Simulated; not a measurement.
**HCl: what symmetry allows forces and stress to be**

```
H Cl
1.0
    -2.24868    2.99484    2.26758
     2.24868   -2.99484    2.26758
     2.24868    2.99484   -2.26758
H Cl
1 1
Cartesian
  0.0000 0.0000 3.1448
  0.0000 0.0000 4.4198
```

Theory: DFT PBE, scalar-relativistic, plane waves, PAW.

Plane waves to 420 eV, a k mesh through Γ of 8×8×8 on the computed 2-atom cell and Gaussian smearing (0.02 eV); no spin polarisation.

This distorted cell has space group Imm2, with 4 operations.

Problem. Without a calculation: in which directions can each atom feel a force?

Solution. A force must be left unchanged by every operation that keeps its atom in place, so it lies in the space that those operations leave fixed. Atoms that the group maps onto each other feel forces of one size.
```tsv
atom	site symmetry	operations at the site	equivalent to atom	allowed force (Cartesian)
H1	mm2	4	1	along (0.00, 0.00, 1.00)
Cl2	mm2	4	2	along (0.00, 0.00, 1.00)
```

That leaves 2 independent force components of 6, tied by 1 condition that the forces sum to zero, so 1 remains. A relaxation in this cell that keeps the symmetry moves the atoms in these directions alone.

Problem. And the stress tensor?

Solution. It must be invariant under the point group, which leaves 3 independent components: yz, xz, xy vanish.

Problem. Do the computed values obey this?

Solution. Yes. Forces (eV/Å):
```
H1   0.000  0.000 -0.472
Cl2  0.000  0.000  0.472
```

Stress (GPa, compression positive, xx yy zz yz xz xy): -0.03 -0.21 1.77 0.00 0.00 0.00. The program imposes the same operations on density, forces and stress, so this confirms the analysis and is no independent test of the calculation.

The cell holds molecules, and where no dispersion correction was added their binding is poorly described.

Run time: the PBE single point behind this (2 atoms in its input) took 2.2 s (wall time) on one thread (processor not recorded). The program was a development build.
